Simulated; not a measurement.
## Ba2HN: electron density at the nuclei under pressure

```yaml
crystal:
  lattice:
    - [2.01300, 1.16221, 6.83100]
    - [-2.01300, 1.16221, 6.83100]
    - [0.00000, -2.32441, 6.83100]
  atoms:
    - { symbol: Ba, position: [0.24004, 0.24004, 0.24004] }
    - { symbol: Ba, position: [0.75996, 0.75996, 0.75996] }
    - { symbol: H, position: [0.00000, 0.00000, 0.00000] }
    - { symbol: N, position: [0.50000, 0.50000, 0.50000] }
```

Atoms are numbered in the order listed.

Structure: COD 4030485, as refined from experiment and not relaxed.

Spin–orbit coupling is left out, though it moves levels of the heavy atoms by tenths of an eV or more.

Method: DFT, PBEsol, all-electron PAW with datasets made for the crystal, scalar-relativistic.

Numerical set-up: a Γ-centred 9×9×9 k mesh, Fermi–Dirac smearing of 0.01 eV, cutoff 280 eV (chosen by the program for this cell), no spin polarisation.

The contact density is the mean electron density over the nuclear volume; its changes follow the s electrons' response to bonding and compression. Changes below are taken from the unscaled cell, where it is 2.06227e+06 e/Å³ at Ba1, 2.494 e/Å³ at H3, 1407.57 e/Å³ at N4.

| V/V(cell) | P (GPa) | Δρ(0) Ba1 (e/Å³) | Δρ(0) H3 (e/Å³) | Δρ(0) N4 (e/Å³) |
| --- | --- | --- | --- | --- |
| 0.9400 | 1.0 | 2.65 | 0.04 | -0.19 |
| 0.9600 | 0.0 | 1.73 | 0.02 | -0.13 |
| 0.9800 | -1.0 | 0.83 | 0.01 | ? |
| 0.9900 | -1.5 | ? | 0.01 | -0.03 |
| 1.0000 | -1.9 | 0.00 | 0.00 | 0.00 |
| 1.0100 | -2.3 | -0.39 | -0.01 | 0.03 |
| 1.0200 | -2.7 | -0.78 | -0.01 | 0.07 |
| 1.0400 | -3.4 | -1.49 | -0.02 | 0.14 |
| 1.0600 | -4.0 | -2.19 | -0.03 | ? |

Give the missing entry: row "1.0600", column "Δρ(0) N4 (e/Å³)".

0.21.

What belongs in the row "0.9900", column "Δρ(0) Ba1 (e/Å³)"?

0.41.

Give the missing entry: row "0.9800", column "Δρ(0) N4 (e/Å³)".

-0.07.

The datasets are made afresh for each cell, so very small changes are uncertain. Scalar relativity leaves out the p1/2 density at heavy nuclei.

Time and hardware: 9 timed runs behind this (inputs of 4 atoms) took 31 to 61 s of wall time each (median 34 s), on one thread of AMD EPYC 7R43 (Zen 3) or Arm Neoverse V1. Launch command: `dft run input.yaml --threads 1 --pin off --max-ram 4096MiB --backend cpu --events-out ev --progress --plain --runs-dir out`. The hosts were shared, so the times are rough. The program was a development build.
